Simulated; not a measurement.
Structures of Fe₂B: which is lowest?

Plane-wave DFT with scalar-relativistic PAW potentials, cutoff 420 eV, Γ-centred meshes chosen by cell and gap, Gaussian smearing with energies taken to zero width. Every cell was relaxed (cell and atoms) in a run of its own, within the symmetry of its start. Functional: PBE.

Relaxed structures (starts from databases or built by putting these elements on another compound's sites):
A. I4/mcm, 6 atoms in the computed cell, a = 5.049 Å, c = 4.231 Å; sites (symmetry × multiplicity) Fe m.2m × 8, B 422 × 4; start: database
B. P4/mmm, 6 atoms in the computed cell, a = 3.488 Å, c = 2.493 Å; sites (symmetry × multiplicity) Fe mmm. × 2, B 4/mmm × 1; start: database

Task: Rank them by energy. Could pressure change the order?

Result:
| structure | group | E − E(lowest) (meV/atom) | V (Å³/atom) | gap on mesh (eV) |
| --- | --- | --- | --- | --- |
| A | I4/mcm | 0.0 | 8.99 | 0.00 |
| B | P4/mmm | 374 | 10.11 | 0.00 |

A is lowest, 374 meV/atom under B. The lowest is also the densest of these, so pressure wouldn't bring one of the others in at first order. Other structures may lie lower than all of these, and vibrations aren't counted.

Only parallel moments were tried here. Magnetic cells started from one order each; another order can shift an energy by tens of meV per atom.

Time and hardware: of two timed runs behind this (PBE cell relaxation; inputs of 6 atoms), the shorter took 2.8 min of wall time and the longer 9.1 min, on one thread of Intel Xeon Platinum 8488C (Sapphire Rapids) or Intel Xeon at 2.5 GHz (Skylake/Cascade Lake). The hosts were shared, and the program was a development build.
